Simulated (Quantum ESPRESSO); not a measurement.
# NbB2 (P6/mmm) in Quantum ESPRESSO: reference runs

Aim: a first look at NbB2 with PBE, on the cell as given and on a disturbed one.

Everything below comes from runs of Quantum ESPRESSO 7.5. Logs are shortened: lines on timing, memory, paths and dates and some standing lists are left out, and cuts for length are marked.

## 1. The crystal as given

The structure is hexagonal, space group P6/mmm (No. 191). Conventional cell: a = 3.086 Å, b = 3.086 Å, c = 3.306 Å, α = 90.00°, β = 90.00°, γ = 120.00°. Nb (site symmetry 6/mmm) is surrounded by 12 B at 2.43 Å. Around B (site symmetry -6m2) lie 3 B at 1.78 Å.

## 2. Single point, PBE

Contents of pw.in:

```
&CONTROL
  calculation = 'scf'
  prefix = 'pwscf'
  outdir = './tmp'
  pseudo_dir = './pseudo'
  tprnfor = .true.
  tstress = .true.
  disk_io = 'nowf'
/
&SYSTEM
  ibrav = 0
  nat = 3
  ntyp = 2
  ecutwfc = 55
  ecutrho = 440
  nbnd = 16
  occupations = 'smearing'
  smearing = 'fd'
  degauss = 0.00367493
/
&ELECTRONS
  conv_thr = 6d-10
  electron_maxstep = 120
  mixing_beta = 0.5
/
ATOMIC_SPECIES
Nb    92.9064 Nb.pbe-spn-kjpaw_psl.0.3.0.UPF
B     10.8100 b_pbe_v1.4.uspp.F.UPF
CELL_PARAMETERS angstrom
   3.0860000000    0.0000000000    0.0000000000
  -1.5430000000    2.6725543961    0.0000000000
   0.0000000000    0.0000000000    3.3060000000
ATOMIC_POSITIONS crystal
Nb     0.0000000000    0.0000000000    0.0000000000
B      0.6666666667    0.3333333333    0.5000000000
B      0.3333333333    0.6666666667    0.5000000000
K_POINTS automatic
10 10 8 0 0 0
```

Potentials or basis: SSSP 1.3 efficiency PBE.

Command:

```
$ OMP_NUM_THREADS=1 pw.x -in pw.in > pw.out
```

pw.out:

```text
This program is part of the open-source Quantum ESPRESSO suite
     for quantum simulation of materials; please cite
         "P. Giannozzi et al., J. Phys.:Condens. Matter 21 395502 (2009);
         "P. Giannozzi et al., J. Phys.:Condens. Matter 29 465901 (2017);
         "P. Giannozzi et al., J. Chem. Phys. 152 154105 (2020);
     in publications or presentations arising from this work. More details at

     file Nb.pbe-spn-kjpaw_psl.0.3.0.UPF: wavefunction(s)  4S 4P renormalized
     Message from routine setup:
     using ibrav=0 with symmetry is DISCOURAGED, use correct ibrav instead

     Subspace diagonalization in iterative solution of the eigenvalue problem:
     a serial algorithm will be used

     G-vector sticks info
     --------------------
     sticks:   dense  smooth     PW     G-vecs:    dense   smooth      PW
     Sum        1039     511    163                28727    10151    1739

     Using Slab Decomposition

     bravais-lattice index     =            0
     lattice parameter (alat)  =       5.8317  a.u.
     unit-cell volume          =     184.0017 (a.u.)^3
     number of atoms/cell      =            3
     number of atomic types    =            2
     number of electrons       =        19.00
     number of Kohn-Sham states=           16
     kinetic-energy cutoff     =      55.0000  Ry
     charge density cutoff     =     440.0000  Ry
     scf convergence threshold =      6.0E-10
     mixing beta               =       0.5000
     number of iterations used =            8  plain     mixing
     Exchange-correlation=  SLA  PW   PBX  PBC
                           (   1   4   3   4   0   0   0)

     celldm(1)=   5.831695  celldm(2)=   0.000000  celldm(3)=   0.000000
     celldm(4)=   0.000000  celldm(5)=   0.000000  celldm(6)=   0.000000

     crystal axes: (cart. coord. in units of alat)
               a(1) = (   1.000000   0.000000   0.000000 )
               a(2) = (  -0.500000   0.866025   0.000000 )
               a(3) = (   0.000000   0.000000   1.071290 )

     reciprocal axes: (cart. coord. in units 2 pi/alat)
               b(1) = (  1.000000  0.577350 -0.000000 )
               b(2) = (  0.000000  1.154701  0.000000 )
               b(3) = (  0.000000 -0.000000  0.933454 )

     PseudoPot. # 1 for Nb read from file:
     Nb.pbe-spn-kjpaw_psl.0.3.0.UPF
     Pseudo is Projector augmented-wave + core cor, Zval = 13.0
     Generated using "atomic" code by A. Dal Corso  v.5.0.99 svn rev. 10869
     Shape of augmentation charge: PSQ
     Using radial grid of 1227 points,  6 beta functions with:
                l(1) =   0
                l(2) =   0
                l(3) =   1
                l(4) =   1
                l(5) =   2
                l(6) =   2
     Q(r) pseudized with 0 coefficients

     PseudoPot. # 2 for B  read from file:
     b_pbe_v1.4.uspp.F.UPF
     Pseudo is Ultrasoft + core correction, Zval =  3.0
     Generated by new atomic code, or converted to UPF format
     Using radial grid of  781 points,  4 beta functions with:
                l(1) =   0
                l(2) =   0
                l(3) =   1
                l(4) =   1
     Q(r) pseudized with  8 coefficients,  rinner =    1.100   1.100   1.100

     atomic species   valence    mass     pseudopotential
     Nb               13.00    92.90640     Nb( 1.00)
     B                 3.00    10.81000     B ( 1.00)

     24 Sym. Ops., with inversion, found

   Cartesian axes

     site n.     atom                  positions (alat units)
         1        Nb     tau(   1) = (   0.0000000   0.0000000   0.0000000  )
         2        B      tau(   2) = (   0.5000000   0.2886751   0.5356448  )
         3        B      tau(   3) = (  -0.0000000   0.5773503   0.5356448  )

     number of k points=    70  Fermi-Dirac smearing, width (Ry)=  0.0037
                       cart. coord. in units 2pi/alat
        k(    1) = (   0.0000000   0.0000000   0.0000000), wk =   0.0025000
        k(    2) = (   0.0000000   0.0000000   0.1166818), wk =   0.0050000
        k(    3) = (   0.0000000   0.0000000   0.2333636), wk =   0.0050000
        k(    4) = (   0.0000000   0.0000000   0.3500454), wk =   0.0050000
        k(    5) = (   0.0000000   0.0000000  -0.4667272), wk =   0.0025000
        k(    6) = (   0.0000000   0.1154701   0.0000000), wk =   0.0150000
[... 62 lines left out ...]
        k(   69) = (   0.3000000   0.5196152   0.3500454), wk =   0.0300000
        k(   70) = (   0.3000000   0.5196152  -0.4667272), wk =   0.0150000

     Dense  grid:    28727 G-vectors     FFT dimensions: (  40,  40,  45)

     Smooth grid:    10151 G-vectors     FFT dimensions: (  27,  27,  30)

     Check: negative core charge=   -0.000001

     Initial potential from superposition of free atoms

     starting charge      18.9973, renormalised to      19.0000
     Starting wfcs are   18 randomized atomic wfcs
     Checking if some PAW data can be deallocated...

     Self-consistent Calculation

     iteration #  1     ecut=    55.00 Ry     beta= 0.50
     Davidson diagonalization with overlap
     ethr =  1.00E-02,  avg # of iterations =  3.2

     total energy              =    -346.89888992 Ry
     estimated scf accuracy    <       0.84845780 Ry

     iteration #  2     ecut=    55.00 Ry     beta= 0.50
     Davidson diagonalization with overlap
     ethr =  4.47E-03,  avg # of iterations =  2.2

     total energy              =    -347.13931754 Ry
     estimated scf accuracy    <       0.34667393 Ry

     iteration #  3     ecut=    55.00 Ry     beta= 0.50
     Davidson diagonalization with overlap
     ethr =  1.82E-03,  avg # of iterations =  1.6
[... 29 lines left out ...]
     total energy              =    -347.21436824 Ry
     estimated scf accuracy    <       0.00000004 Ry

     iteration #  8     ecut=    55.00 Ry     beta= 0.50
     Davidson diagonalization with overlap
     ethr =  2.05E-10,  avg # of iterations =  2.1

     total energy              =    -347.21436825 Ry
     estimated scf accuracy    <          2.5E-09 Ry

     iteration #  9     ecut=    55.00 Ry     beta= 0.50
     Davidson diagonalization with overlap
     ethr =  1.32E-11,  avg # of iterations =  2.2

     End of self-consistent calculation

          k = 0.0000 0.0000 0.0000 (  1263 PWs)   bands (ev):

   -36.9094 -13.1049 -12.6346 -12.6346   4.4844  14.4990  14.4990  14.5202
    15.6692  20.1344  20.1344  22.0082  22.0082  23.2118  23.2118  23.3323

          k = 0.0000 0.0000 0.1167 (  1239 PWs)   bands (ev):

   -36.9058 -13.1615 -12.6301 -12.6301   4.7370  13.6227  14.6759  14.6759
    16.4546  19.2995  19.2995  21.4723  21.4723  23.3126  24.4315  24.4315

          k = 0.0000 0.0000 0.2334 (  1251 PWs)   bands (ev):

   -36.8975 -13.2954 -12.6194 -12.6194   5.4242  12.2151  15.1995  15.1995
    17.6654  18.1362  18.1362  20.2045  20.2045  23.2644  26.4459  26.6780

          k = 0.0000 0.0000 0.3500 (  1262 PWs)   bands (ev):

   -36.8891 -13.4257 -12.6086 -12.6086   6.3176  10.8733  16.0398  16.0398
    17.3548  17.3548  18.7395  18.7395  18.8861  23.2156  26.3732  28.9198
[... 93 lines left out ...]
   -36.8129 -13.3110 -13.1489 -12.7774   7.4922   9.9678  13.4985  14.1548
    14.6527  19.3424  20.5340  22.1358  22.9794  24.3815  26.6494  29.8754

          k = 0.0000 0.4619 0.3500 (  1261 PWs)   bands (ev):

   -36.8049 -13.2906 -13.2631 -12.7630   7.3986  10.5242  12.9325  13.4816
    15.0387  19.8793  21.0312  23.0047  23.0915  24.0396  26.4736  30.2182

          k = 0.0000 0.4619-0.4667 (  1264 PWs)   bands (ev):

   -36.8015 -13.3111 -13.2808 -12.7570   7.3204  11.0233  12.7270  12.9104
    15.2007  20.8456  21.2033  21.8493  23.5332  24.7496  25.8599  30.2671

          k = 0.0000-0.5774 0.0000 (  1278 PWs)   bands (ev):

   -36.8151 -13.4107 -12.9693 -12.8146   8.2531   9.0089  13.5719  14.3480
    14.5782  19.1879  20.6059  21.4785  22.0811  24.9354  26.2560  27.7227

          k = 0.0000-0.5774 0.1167 (  1274 PWs)   bands (ev):

   -36.8118 -13.4017 -13.0179 -12.8086   8.5039   8.7043  13.9201  14.1395
    14.3763  19.8612  19.8918  21.5296  22.7698  24.7451  26.4837  28.2349

          k = 0.0000-0.5774 0.2334 (  1276 PWs)   bands (ev):

   -36.8039 -13.3798 -13.1336 -12.7938   8.1004   9.1856  13.3531  14.1976
    14.6261  19.3531  21.4340  21.6575  23.4105  24.3898  26.5898  29.5480

          k = 0.0000-0.5774 0.3500 (  1264 PWs)   bands (ev):

   -36.7959 -13.3578 -13.2467 -12.7790   7.6071  10.0839  12.7567  13.5161
    15.2176  20.0100  21.7931  23.0892  23.3104  24.1049  25.7864  30.3005

          k = 0.0000-0.5774-0.4667 (  1264 PWs)   bands (ev):

   -36.7926 -13.3487 -13.2930 -12.7729   7.4241  10.6316  12.5424  12.9904
    15.4402  21.0216  21.8518  22.4890  23.9507  23.9979  25.3857  29.3227

          k = 0.1000 0.1732 0.0000 (  1259 PWs)   bands (ev):

   -36.8843 -13.0689 -12.8461 -12.6894   5.0885  13.2332  14.4167  14.8710
    15.0506  19.6956  20.1227  20.7217  21.4605  24.9015  25.1545  25.1987

          k = 0.1000 0.1732 0.1167 (  1260 PWs)   bands (ev):

   -36.8808 -13.1236 -12.8400 -12.6845   5.3085  13.3284  13.7912  14.4510
    15.9880  18.3810  20.1401  21.1212  21.9806  24.6127  24.9793  25.2665

          k = 0.1000 0.1732 0.2334 (  1261 PWs)   bands (ev):

   -36.8726 -13.2528 -12.8258 -12.6726   5.8875  12.5618  13.5743  14.5029
    17.0026  17.1890  19.5344  20.8210  21.8652  25.0046  25.7746  25.8995
[... 173 lines left out ...]
   -36.7938 -13.2151 -13.1161 -13.0700   8.6419   9.5547  11.4549  14.5494
    14.7312  20.0658  21.1452  21.2984  24.7664  25.0078  27.3984  29.0236

          k = 0.3000 0.5196 0.3500 (  1273 PWs)   bands (ev):

   -36.7859 -13.2277 -13.1946 -13.0515   8.3110   9.2545  12.2428  14.4647
    14.5450  20.8385  22.3234  22.7193  24.3595  24.4241  25.7214  28.1360

          k = 0.3000 0.5196-0.4667 (  1266 PWs)   bands (ev):

   -36.7826 -13.2730 -13.1863 -13.0438   8.1731   9.1323  12.6416  14.3912
    14.5204  21.0786  23.1876  23.2874  23.8227  24.6901  24.9943  27.6128

     the Fermi energy is    18.8281 ev

!    total energy              =    -347.21436825 Ry
     estimated scf accuracy    <          9.8E-11 Ry
     smearing contrib. (-TS)   =      -0.00072486 Ry
     internal energy E=F+TS    =    -347.21364339 Ry

     The total energy is F=E-TS. E is the sum of the following terms:
     one-electron contribution =      -4.67891683 Ry
     hartree contribution      =      15.70519989 Ry
     xc contribution           =     -35.13290619 Ry
     ewald contribution        =    -114.61422812 Ry
     one-center paw contrib.   =    -208.49279212 Ry

     convergence has been achieved in   9 iterations

     Forces acting on atoms (cartesian axes, Ry/au):

     atom    1 type  1   force =     0.00000000   -0.00000000   -0.00000000
     atom    2 type  2   force =     0.00000000    0.00000000   -0.00000000
     atom    3 type  2   force =     0.00000000    0.00000000    0.00000000

     Total force =     0.000000     Total SCF correction =     0.000000

     Computing stress (Cartesian axis) and pressure

          total   stress  (Ry/bohr**3)                   (kbar)     P=       61.48
   0.00043223   0.00000000   0.00000000           63.58        0.00        0.00
   0.00000000   0.00043223  -0.00000000            0.00       63.58       -0.00
  -0.00000000   0.00000000   0.00038942           -0.00        0.00       57.29

=------------------------------------------------------------------------------=
   JOB DONE.
=------------------------------------------------------------------------------=
```

Wall time 46 s (1 thread of Intel Xeon Platinum 8375C at 2.90GHz (Ice Lake), shared host); peak memory 0.18 GiB.

What came out:

```
Free energy            : -4724.0921 eV
Pressure               : 6.1 GPa
Band gap on the k mesh : none (metal or under the smearing width)
```

## 3. Single point, PBE (atoms moved at random, drawn with an rms of 0.05 Å)

pw.in, as its differences from that of step 2:

```diff
@@ -33,5 +33,5 @@
 ATOMIC_POSITIONS crystal
-Nb     0.0000000000    0.0000000000    0.0000000000
-B      0.6666666667    0.3333333333    0.5000000000
-B      0.3333333333    0.6666666667    0.5000000000
+Nb    -0.0018930000   -0.0058310000    0.0104350000
+B      0.6603580000    0.3300920000    0.4948110000
+B      0.3403960000    0.6555260000    0.5180550000
 K_POINTS automatic
```

Potentials or basis: SSSP 1.3 efficiency PBE.

Command:

```
$ OMP_NUM_THREADS=1 pw.x -in pw.in > pw.out
```

pw.out:

```text
This program is part of the open-source Quantum ESPRESSO suite
     for quantum simulation of materials; please cite
         "P. Giannozzi et al., J. Phys.:Condens. Matter 21 395502 (2009);
         "P. Giannozzi et al., J. Phys.:Condens. Matter 29 465901 (2017);
         "P. Giannozzi et al., J. Chem. Phys. 152 154105 (2020);
     in publications or presentations arising from this work. More details at

     file Nb.pbe-spn-kjpaw_psl.0.3.0.UPF: wavefunction(s)  4S 4P renormalized

     Subspace diagonalization in iterative solution of the eigenvalue problem:
     a serial algorithm will be used

     G-vector sticks info
     --------------------
     sticks:   dense  smooth     PW     G-vecs:    dense   smooth      PW
     Sum        1039     511    163                28727    10151    1739

     Using Slab Decomposition

     bravais-lattice index     =            0
     lattice parameter (alat)  =       5.8317  a.u.
     unit-cell volume          =     184.0017 (a.u.)^3
     number of atoms/cell      =            3
     number of atomic types    =            2
     number of electrons       =        19.00
     number of Kohn-Sham states=           16
     kinetic-energy cutoff     =      55.0000  Ry
     charge density cutoff     =     440.0000  Ry
     scf convergence threshold =      6.0E-10
     mixing beta               =       0.5000
     number of iterations used =            8  plain     mixing
     Exchange-correlation=  SLA  PW   PBX  PBC
                           (   1   4   3   4   0   0   0)

     celldm(1)=   5.831695  celldm(2)=   0.000000  celldm(3)=   0.000000
     celldm(4)=   0.000000  celldm(5)=   0.000000  celldm(6)=   0.000000
[... 48 lines left out ...]

     number of k points=   404  Fermi-Dirac smearing, width (Ry)=  0.0037

     Number of k-points >= 100: set verbosity='high' to print them.

     Dense  grid:    28727 G-vectors     FFT dimensions: (  40,  40,  45)

     Smooth grid:    10151 G-vectors     FFT dimensions: (  27,  27,  30)

     Check: negative core charge=   -0.000001

     Initial potential from superposition of free atoms

     starting charge      18.9973, renormalised to      19.0000
     Starting wfcs are   18 randomized atomic wfcs
     Checking if some PAW data can be deallocated...

     Self-consistent Calculation

     iteration #  1     ecut=    55.00 Ry     beta= 0.50
     Davidson diagonalization with overlap
     ethr =  1.00E-02,  avg # of iterations =  3.0

     total energy              =    -346.89471433 Ry
     estimated scf accuracy    <       0.85179965 Ry
[... 50 lines left out ...]
     iteration #  9     ecut=    55.00 Ry     beta= 0.50
     Davidson diagonalization with overlap
     ethr =  1.22E-11,  avg # of iterations =  2.4

     End of self-consistent calculation

     Number of k-points >= 100: set verbosity='high' to print the bands.

     the Fermi energy is    18.8517 ev

!    total energy              =    -347.21127899 Ry
     estimated scf accuracy    <          8.5E-11 Ry
     smearing contrib. (-TS)   =      -0.00062399 Ry
     internal energy E=F+TS    =    -347.21065499 Ry

     The total energy is F=E-TS. E is the sum of the following terms:
     one-electron contribution =      -4.71079721 Ry
     hartree contribution      =      15.72249827 Ry
     xc contribution           =     -35.13459716 Ry
     ewald contribution        =    -114.59488132 Ry
     one-center paw contrib.   =    -208.49287757 Ry

     convergence has been achieved in   9 iterations

     Forces acting on atoms (cartesian axes, Ry/au):

     atom    1 type  1   force =     0.00406472   -0.00154399   -0.00810325
     atom    2 type  2   force =     0.02624691   -0.01153895    0.02222572
     atom    3 type  2   force =    -0.03031163    0.01308294   -0.01412247

     Total force =     0.051865     Total SCF correction =     0.000001

     Computing stress (Cartesian axis) and pressure

          total   stress  (Ry/bohr**3)                   (kbar)     P=       66.91
   0.00047847  -0.00000672   0.00000693           70.39       -0.99        1.02
  -0.00000672   0.00046397  -0.00000209           -0.99       68.25       -0.31
   0.00000693  -0.00000209   0.00042205            1.02       -0.31       62.09

=------------------------------------------------------------------------------=
   JOB DONE.
=------------------------------------------------------------------------------=
```

Run time: 3 min. Hardware: 1 thread of Intel Xeon Platinum 8375C at 2.90GHz (Ice Lake), shared host; peak memory 0.29 GiB.

What came out:

* Free energy: -4724.0501 eV
* Pressure: 6.7 GPa
* Largest force: 0.933 eV/Å
* Band gap on the k mesh: none (metal or under the smearing width)

Forces on the atoms (eV/Å):
```
Nb   0.105 -0.040 -0.208
B    0.675 -0.297  0.571
B   -0.779  0.336 -0.363
```

Stress tensor (GPa, compression positive):
```
 7.04 -0.10  0.10
-0.10  6.83 -0.03
 0.10 -0.03  6.21
```

Levels at points of the mesh, in eV from the Fermi level:
```tsv
k point	band 5	band 6	band 7	band 8	band 9	band 10	band 11	band 12	band 13	band 14
(0.00, 0.00, 0.00)	-14.37	-4.57	-4.34	-4.15	-3.17	1.23	1.33	2.97	3.39	3.87
(0.00, 0.00, -0.50)	-12.02	-8.65	-2.35	-2.00	-1.61	-1.58	-1.17	-1.13	0.64	4.32
(0.00, -0.50, 0.00)	-10.53	-9.88	-5.37	-4.51	-4.29	0.34	1.85	2.64	3.25	6.09
(0.00, -0.50, -0.50)	-11.47	-8.14	-6.31	-5.82	-3.47	2.18	3.00	3.56	4.98	5.19
(0.50, -0.50, 0.00)	-10.77	-9.75	-5.16	-4.44	-4.13	0.29	1.40	2.61	3.18	6.19
(-0.50, 0.00, 0.00)	-10.49	-9.90	-5.40	-4.52	-4.34	0.35	1.93	2.64	3.26	6.07
(0.50, -0.50, -0.50)	-11.32	-8.43	-6.27	-6.00	-3.27	2.13	3.00	3.73	5.08	5.30
(-0.50, 0.00, -0.50)	-11.50	-8.08	-6.33	-5.79	-3.50	2.19	3.00	3.55	4.96	5.17
```
